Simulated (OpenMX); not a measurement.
**Cu3N under changes of volume**

One of the cells (14.070 Å³/atom); the others are scaled copies at fixed shape and fractional positions:

```
Cu N
1.0
     3.83221    0.00000    0.00000
     0.00000    3.83221    0.00000
     0.00000    0.00000    3.83221
Cu N
3 1
Direct
  0.00000 0.00000 0.50000
  0.00000 0.50000 0.00000
  0.50000 0.00000 0.00000
  0.00000 0.00000 0.00000
```

- Program: OpenMX 3.8.5
- Functional: PBE
- Potentials or basis: OpenMX 2013 PBE set, Cu6.0H-s3p2d2, N6.0-s2p2d1, fixed grid of 50 × 50 × 50 points
- k mesh: 7 × 7 × 7
- Occupations: fermi-dirac, width 0.05 eV
- Spin: no spin polarisation

```tsv
volume (Å³/atom)	energy over the lowest point (meV/atom)	gap on the mesh (eV)
12.966	58.68	0.96
13.242	36.52	0.99
13.518	?	?
14.070	2.31	1.11
14.346	0.00	1.12
14.622	0.98	1.06
```

Question: What does the run at 13.518 Å³/atom give?

Answer: Energy over the lowest point 20.60 meV/atom; gap on the mesh 1.03 eV.

Worked out: A Birch-Murnaghan fit of order 3 (a polynomial in V^(-2/3)) to the other rows has its minimum at 14.39 Å³/atom with B0 = V·E''(V) = 107 GPa and B' = 5.3. It gives 20.14 meV/atom at 13.518 Å³/atom, against the run's 20.60. A parabola through the other rows of the gap, of slope 1.95 eV per unit of ln V there, gives 1.07 eV, against the run's 1.03.

Energies are extrapolated to zero smearing.

Caveats: an odd mesh through Γ misses points on the zone boundary, where band edges often lie; the basis of atomic orbitals isn't converged, which shifts pressures, moduli and gaps.

Timing: 6 timed runs behind this (PBE single point; inputs of 4 atoms) needed 98 s to 1.9 min of wall time each (median 1.7 min), on one thread of Arm Neoverse V2. Launch command: `openmx Cu3N.dat -nt 1 > Cu3N.std`. The hosts were shared with other jobs, which can slow a run.
